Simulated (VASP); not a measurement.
# LiBr: convergence, self-consistent run

LiBr, I4mm (no. 107), 2 atoms in the cell. RPBE; PAW potentials Br, Li_sv (PBE set). VASP 6.6.1. The cell is changed on purpose: last atom moved by 0.04 Å along z, cell strained by +1.0% along z.

Wanted: stress within 0.2 GPa.

POSCAR:
```
LiBr
1.0
    0.0000000000      2.7506500000      2.7781565000
    2.7506500000      0.0000000000      2.7781565000
    2.7506500000      2.7506500000      0.0000000000
Br Li
1 1
Direct
    0.5000000000      0.5000000000      0.5000000000
    0.0072710100      0.0072710100     -0.0072710100
```

The series start from Plane-wave cutoff (eV): 650; k-point mesh: 7 × 7 × 7; Electronic algorithm: ALGO=Normal; Density mixing: defaults; Use of symmetry (ISYM): defaults. Each series keeps the choices made before it, and each single choice may use up half of a tolerance.

## Plane-wave cutoff (eV)

| Plane-wave cutoff (eV) | Stress, largest deviation (GPa) | SCF iterations | Time (s) |
|---|---|---|---|
| 400 | 0.81 | 14 | 8.5 |
| 500 | 0.03 | 14 | 9.8 |
| 580 | 0.03 | 14 | 11 |
| 650 | 0.06 | 12 | 13 |
| 750 | 0.03 | 12 | 15 |
| 880 | 0.00 | 13 | 22 |
| 1050 | 0.00 | 13 | 26 |
| 1250 (reference) | 0.00 | 13 | 39 |

Chosen: 500, the loosest value from which every tighter one stays within half of the tolerance.

## k-point mesh

| k-point mesh | Stress, largest deviation (GPa) | SCF iterations |
|---|---|---|
| 2 × 2 × 2 | 5.02 | 13 |
| 3 × 3 × 3 | 0.75 | 14 |
| 4 × 4 × 4 | 0.13 | 14 |
| 5 × 5 × 5 | 0.03 | 14 |
| 6 × 6 × 6 | 0.01 | 14 |
| 7 × 7 × 7 | 0.00 | 14 |
| 9 × 9 × 9 | 0.00 | 14 |
| 11 × 11 × 11 | 0.00 | 14 |
| 14 × 14 × 14 (reference) | 0.00 | 14 |

Chosen: 5 × 5 × 5.

## Electronic algorithm

| Electronic algorithm | Stress, largest deviation (GPa) | SCF iterations |
|---|---|---|
| ALGO=Normal | 0.00 | 14 |
| ALGO=Fast | 0.00 | 15 |
| ALGO=VeryFast | 2.46 | 26 |
| ALGO=All ISEARCH=1 | 0.00 | 15 |
| ALGO=All ISEARCH=0 | 0.00 | 15 |
| ALGO=Damped TIME=0.4 | 0.00 | 20 |
| ALGO=Damped TIME=0.1 | 0.01 | 35 |
| ALGO=Old Fast | 0.00 | 14 |

Chosen: ALGO=Normal.

## Density mixing

| Density mixing | Stress, largest deviation (GPa) | SCF iterations |
|---|---|---|
| defaults | 0.00 | 14 |
| MIXPRE=2 | 0.01 | 12 |
| BMIX=0.0001 | 0.01 | 12 |
| BMIX=2.0 | 0.00 | 14 |
| AMIX=0.4 AMIN=0.6 IMIX=2 | 0.02 | 26 |
| MIXPRE=0 | 0.00 | 14 |
| INIMIX=0 | 0.01 | 12 |

Chosen: defaults.

## Use of symmetry (ISYM)

| Use of symmetry (ISYM) | Stress, largest deviation (GPa) | SCF iterations |
|---|---|---|
| defaults | 0.00 | 14 |
| ISYM=1 | 0.00 | 14 |
| ISYM=0 | 0.02 | 12 |
| ISYM=-1 | 0.02 | 12 |

Chosen: defaults.

## All choices together

| Input | Stress, largest deviation (GPa) |
|---|---|
| the program's defaults (naive) | 0.15 |
| chosen settings | 0.00 |
| reference settings throughout | 0.00 |

The tolerance is met.

The naive input against the chosen one: 4 × 4 × 4 k points instead of 5 × 5 × 5; ISMEAR left to the program instead of 0; SIGMA left to the program instead of 0.03; PREC left to the program instead of Accurate; LASPH left to the program instead of yes; LREAL left to the program instead of no; ALGO left to the program instead of Normal; EDIFF left to the program instead of 1e-6; NELM left to the program instead of 120.

Values of the reference run: Stress: 1.408, 0, 0, 0, 1.408, 0, 0, 0, 1.208 GPa.

## The input

INCAR:
```
SYSTEM = LiBr
ALGO = Normal
EDIFF = 1E-6
EFERMI = MIDGAP
ENCUT = 500
GGA = RP
GGA_COMPAT = .False.
ISIF = 2
ISMEAR = 0
LASPH = .True.
LCHARG = .False.
LREAL = .False.
LWAVE = .False.
NELM = 120
PREC = Accurate
SIGMA = 0.03
```

KPOINTS:
```
Automatic mesh
0
Gamma
  5 5 5
  0 0 0
```

Commands:
```
cat potpaw_PBE.64/Br/POTCAR potpaw_PBE.64/Li_sv/POTCAR > POTCAR
mpirun -np 1 vasp_std > vasp.out
```

The naive input happens to agree within the tolerance here, in 1.8 s.

The chosen input took VASP 6.6.1 5.6 s on 1 core (AMD EPYC 9R14 (Zen 4)), a shared host.

## An input that fails: damping step far too long

The electronic loop stops at its limit of 68 steps.

Changes against the starting input:
```
- ALGO = Normal
- NELM = 120
+ ALGO = Damped
+ NELM = 68
+ TIME = 4.0
```
